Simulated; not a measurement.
A relaxation computed with an electronic-structure code, from input to last step.

```yaml
crystal:
  lattice:
    - [3.18, 0.0, 0.0]
    - [0.0, 3.18, 0.0]
    - [0.0, 0.0, 3.18]
  atoms:
    - { symbol: Ti, position: [0.5, 0.5, 0.5] }
    - { symbol: Pd, position: [0.0, 0.0, 0.0] }
basis:
  ecutwfc: 420
kpoints:
  mp_grid: { grid: [14, 14, 14] }
hamiltonian:
  xc: pbesol
scf:
  occupations: { method: gaussian, width: 0.1 }
output:
  forces: true
  stress: true
  eigenvalues: true
  write_density: true
  write_potential: true
  elf: true
  volumetric_format: npy
relax:
  adjacent_minimum: "off"
  f_tol: 0.005
  max_steps: 80
  cell: { stress_tol: 0.05 }
```

```bash
dft run input.yaml --threads 1 --pin off --max-ram 2560MiB --backend cpu --events-out ev --progress --plain --runs-dir out
```

The calculation used DFT PBEsol, scalar-relativistic, plane waves, PAW.

Of 6 frames 6 are shown, positions in Å and forces in eV/Å; the SCF threshold varies from step to step. Steps run on the plane waves of an earlier cell, with a Pulay correction in the pressure. The basis is chosen afresh for the last frame, the zero of the energies, and at times for earlier ones too; energy and pressure step there, also at an unchanged geometry. The mark taken_back stands on steps that the optimiser undid.

```xyz
2
Lattice="3.1800 0.0000 0.0000 0.0000 3.1800 0.0000 0.0000 0.0000 3.1800" Properties=species:S:1:pos:R:3:forces:R:3 pbc="T T T" step=1 free_energy_over_end_meV_per_atom=16.34 pressure_GPa=-7.00
Ti    1.5900    1.5900    1.5900    0.0000    0.0000    0.0000
Pd    0.0000    0.0000    0.0000    0.0000    0.0000    0.0000
2
Lattice="3.0817 0.0000 0.0000 0.0000 3.0817 0.0000 0.0000 0.0000 3.0817" Properties=species:S:1:pos:R:3:forces:R:3 pbc="T T T" step=2 free_energy_over_end_meV_per_atom=19.58 pressure_GPa=9.16 taken_back
Ti    1.5409    1.5409    1.5409    0.0000    0.0000    0.0000
Pd    0.0000    0.0000    0.0000    0.0000    0.0000    0.0000
2
Lattice="3.1359 0.0000 0.0000 0.0000 3.1359 0.0000 0.0000 0.0000 3.1359" Properties=species:S:1:pos:R:3:forces:R:3 pbc="T T T" step=3 free_energy_over_end_meV_per_atom=-0.03 pressure_GPa=-0.65
Ti    1.5680    1.5680    1.5680    0.0000    0.0000    0.0000
Pd    0.0000    0.0000    0.0000    0.0000    0.0000    0.0000
2
Lattice="3.1316 0.0000 0.0000 0.0000 3.1316 0.0000 0.0000 0.0000 3.1316" Properties=species:S:1:pos:R:3:forces:R:3 pbc="T T T" step=4 free_energy_over_end_meV_per_atom=-0.16 pressure_GPa=0.05
Ti    1.5658    1.5658    1.5658    0.0000    0.0000    0.0000
Pd    0.0000    0.0000    0.0000    0.0000    0.0000    0.0000
2
Lattice="3.1319 0.0000 0.0000 0.0000 3.1319 0.0000 0.0000 0.0000 3.1319" Properties=species:S:1:pos:R:3:forces:R:3 pbc="T T T" step=5 free_energy_over_end_meV_per_atom=-0.16 pressure_GPa=0.00
Ti    1.5659    1.5659    1.5659    0.0000    0.0000    0.0000
Pd    0.0000    0.0000    0.0000    0.0000    0.0000    0.0000
2
Lattice="3.1319 0.0000 0.0000 0.0000 3.1319 0.0000 0.0000 0.0000 3.1319" Properties=species:S:1:pos:R:3:forces:R:3 pbc="T T T" step=6 free_energy_over_end_meV_per_atom=0.00 pressure_GPa=0.01
Ti    1.5659    1.5659    1.5659    0.0000    0.0000    0.0000
Pd    0.0000    0.0000    0.0000    0.0000    0.0000    0.0000
```

Time: 19 s on 1 thread of Intel(R) Xeon(R) 6975P-C (Granite Rapids) (shared host), peak memory 0.43 GiB.